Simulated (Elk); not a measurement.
## NaH under changes of volume

One of the cells (14.817 Å³/atom); the others are scaled copies at fixed shape and fractional positions:

```xyz
2
Lattice="0.0000 2.4562 2.4562 2.4562 0.0000 2.4562 2.4562 2.4562 0.0000" Properties=species:S:1:pos:R:3 pbc="T T T"
Na    0.0000    0.0000    0.0000
H     2.4562    2.4562    2.4562
```

```yaml
Program: Elk 11.2.3 (patched build)
Functional: PBEsol
Potentials_or_basis: APW+lo converged
rgkmax: 10
k_mesh: 9 × 9 × 9
Occupations: fermi-dirac, width 0.05 eV
Spin: no spin polarisation
```

| volume (Å³/atom) | energy over the lowest point (meV/atom) | gap on the mesh (eV) |
| --- | --- | --- |
| 13.655 | 0.00 | 3.93 |
| 13.946 | 0.16 | 3.89 |
| 14.236 | 1.18 | 3.86 |
| 14.817 | 5.47 | 3.79 |
| 15.108 | ? | ? |
| 15.398 | 12.32 | 3.72 |

Question: What does the run at 15.108 Å³/atom give?

Answer: Energy over the lowest point 8.61 meV/atom; gap on the mesh 3.75 eV.

Worked out: A Birch-Murnaghan fit of order 3 (a polynomial in V^(-2/3)) to the other rows has its minimum at 13.75 Å³/atom with B0 = V·E''(V) = 24 GPa and B' = 3.7. It gives 8.61 meV/atom at 15.108 Å³/atom, against the run's 8.61. A straight line through the other rows of the gap, of slope -1.73 eV per unit of ln V, gives 3.75 eV, against the run's 3.75.

Energies are extrapolated to zero smearing.

Caveats: an odd mesh through Γ misses points on the zone boundary, where band edges often lie.

Run times: 6 timed runs behind this (PBEsol equation of state; inputs of 2 atoms) took 34 to 44 s of wall time each (median 37 s), on 4 threads of Arm Neoverse V2. Launch command: `OMP_NUM_THREADS=4 elk`. The hosts were shared with other jobs, which can slow a run.
